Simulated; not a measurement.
LuOI (from a published structure) was relaxed with 3 functionals in a plane-wave code, cell and atoms free, the symmetry of the start kept (meshes: PBE-D3(BJ) 6×6×4, r2SCAN+rVV10 6×6×4, PBE-D4 6×6×4). Computed at 0 K without zero-point motion; spin polarisation is off.

The r2SCAN+rVV10 result:
Space group P4/nmm:1 (No. 129). a = 3.843 Å, b = 3.843 Å, c = 9.152 Å, α = 90.00°, β = 90.00°, γ = 90.00°
```json
{"atom": "Lu", "site": "2c", "symmetry": "4mm", "x": "0.0000", "y": "0.5000", "z": "0.3839"}
{"atom": "I", "site": "2c", "symmetry": "4mm", "x": "0.5000", "y": "0.0000", "z": "0.1787"}
{"atom": "O", "site": "2b", "symmetry": "-4m2", "x": "0.0000", "y": "0.0000", "z": "0.5000"}
```

It is tetragonal, P4/nmm (No. 129); a = 3.843 Å, c = 9.152 Å in the conventional setting, 22.52 Å³ an atom. Lu is surrounded by 4 O at 2.20 Å and 4 I at 3.30 Å; I is surrounded by 4 Lu at 3.30 Å; O is surrounded by 4 Lu at 2.20 Å.

Q: What lattice does PBE-D3(BJ) give?

A: a = 3.847 Å, c = 9.097 Å; the volume differs by -0.4 % from r2SCAN+rVV10's. Lu is surrounded by 4 O at 2.20 Å and 4 I at 3.31 Å; I is surrounded by 4 Lu at 3.31 Å; O is surrounded by 4 Lu at 2.20 Å.

Q: How does the cell change with PBE-D4?

A: a = 3.850 Å, c = 9.127 Å; the volume differs by +0.1 % from r2SCAN+rVV10's. Lu is surrounded by 4 O at 2.20 Å and 4 I at 3.31 Å; I is surrounded by 4 Lu at 3.31 Å; O is surrounded by 4 Lu at 2.20 Å.
